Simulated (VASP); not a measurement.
# Sulfides: optical spectrum of independent particles

PBE, independent-particle dielectric function, VASP 6.6.1. Cutoff, mesh and other numerical settings are chosen for each system.

| System | Space group | k mesh | ε at zero frequency, electronic | Direct gap on the mesh (eV) |
|---|---|---|---|---|
| CdS | P3m1 | 8 × 8 × 6 | 4.48 | 1.47 |
| SnS₂ | P-3m1 | 10 × 10 × 6 | 8.71 | 1.97 |
| HfS₂ | P-3m1 | 10 × 10 × 6 | 9.30 | 1.98 |
| WS₂ | R3m | 13 × 13 × 13 | 12.72 | 2.11 |
| WS₂ | P6_3/mmc | 10 × 10 × 2 | 12.41 | 2.09 |
| PtS₂ | P-3m1 | 6 × 6 × 4 | 17.01 | 1.50 |
| HgS | P3_221 | 10 × 10 × 4 | 8.92 | 1.46 |
| PbS | Cmcm | 4 × 4 × 4 | 13.06 | 1.65 |

Limits: Spin-orbit coupling is left out, which matters most with heavy elements; the pull between electron and hole is left out; ε is a mean over the tensor's diagonal, which can differ by direction outside cubic crystals; the onset follows the functional's gap, which semilocal functionals make too small; the meshes are coarse for spectra: peaks stand apart that denser ones merge, and ε at zero frequency can come out too high, most of all with small gaps.

## Input for CdS (P3m1)

INCAR:
```
SYSTEM = CdS
PREC = Accurate
ENCUT = 320
ISMEAR = 0
SIGMA = 0.02
EDIFF = 1E-7
LASPH = .TRUE.
KPAR = 4
LWAVE = .TRUE.
LCHARG = .FALSE.
LOPTICS = .TRUE.
ALGO = Normal
NBANDS = 25
NEDOS = 2000
CSHIFT = 0.1
GGA = PE
```

KPOINTS:
```
k-points
0
Gamma
  8 8 6
```

POSCAR:
```
CdS
1.0
    4.2611695877      0.0000000000      0.0000000000
   -2.1305847939      3.6902811128      0.0000000000
    0.0000000000      0.0000000000      5.8041729400
Cd S
1 1
Direct
    0.0000000000      0.0000000000      0.4426919200
    0.6666666667      0.3333333333      0.4343080800
```

Commands:
```
cat potpaw_PBE.64/Cd/POTCAR potpaw_PBE.64/S/POTCAR > POTCAR
mpirun -np 4 vasp_std > vasp.out
```

Run times: 8 timed runs behind this (inputs of 2 to 6 atoms) took 8.1 s to 2.5 min of wall time each (median 13 s), on 4 MPI ranks of various AMD EPYC and Intel Xeon processors. The hosts were shared with other jobs, which can slow a run.
